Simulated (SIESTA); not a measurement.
A run of SIESTA 5.4.2 is set up as follows.

LaTe.fdf

```
SystemName                      LaTe
SystemLabel                     LaTe
NumberOfSpecies                 2
NumberOfAtoms                   2
%block ChemicalSpeciesLabel
  1  57 La
  2  52 Te
%endblock ChemicalSpeciesLabel

LatticeConstant                 1.0 Ang
%block LatticeVectors
     0.0000000000     3.2180000000     3.2180000000
     3.2180000000     0.0000000000     3.2180000000
     3.2180000000     3.2180000000     0.0000000000
%endblock LatticeVectors
AtomicCoordinatesFormat         Fractional
%block AtomicCoordinatesAndAtomicSpecies
     0.0000000000     0.0000000000     0.0000000000  1  La
     0.5000000000     0.5000000000     0.5000000000  2  Te
%endblock AtomicCoordinatesAndAtomicSpecies

%block kgrid.MonkhorstPack
    7   0   0  0.0
    0   7   0  0.0
    0   0   7  0.0
%endblock kgrid.MonkhorstPack
XC.Functional                   GGA
XC.Authors                      PBE
PAO.BasisSize                   DZP
PAO.EnergyShift                 0.002 Ry
Mesh.Cutoff                     800 Ry
OccupationFunction              FD
ElectronicTemperature           0.05 eV
MaxSCFIterations                120
SCF.MustConverge                false
SCF.Mixer.Method                Pulay
SCF.Mixer.Weight                0.25
SCF.Mixer.History               8
SCF.DM.Tolerance                5.0e-05
SCF.H.Tolerance                 1.0e-03 eV
WriteForces                     true
Charge.Mulliken                 end
%block PAO.Basis
  La 5
  n=5 0 1
    4.308
  n=6 0 2
    9.500 0.000
  n=5 1 1
    5.098
  n=6 1 1
    9.500
  n=5 2 2
    8.933 0.000
%endblock PAO.Basis
```

Potentials or basis: PseudoDojo 0.4 standard (PBE files), DZP (energy shift 0.002 Ry; radii capped at 9.5 bohr).

Launch:

```console
$ siesta < LaTe.fdf > LaTe.out 2>&1
```

(1) Predict the pressure.

(2) Estimate the band gap on the k mesh.

Results:

(1) 3.4 GPa.

(2) none (metal or under the smearing width).

Caveat: semicore shells carry a single zeta, which can move pressures by several GPa and volumes by a few percent; the basis of atomic orbitals isn't converged, which shifts pressures, moduli and gaps.

Timing: the PBE single point behind this (2 atoms in its input) took 42 s of wall time on one thread of Arm Neoverse V2. The host was shared with other jobs.
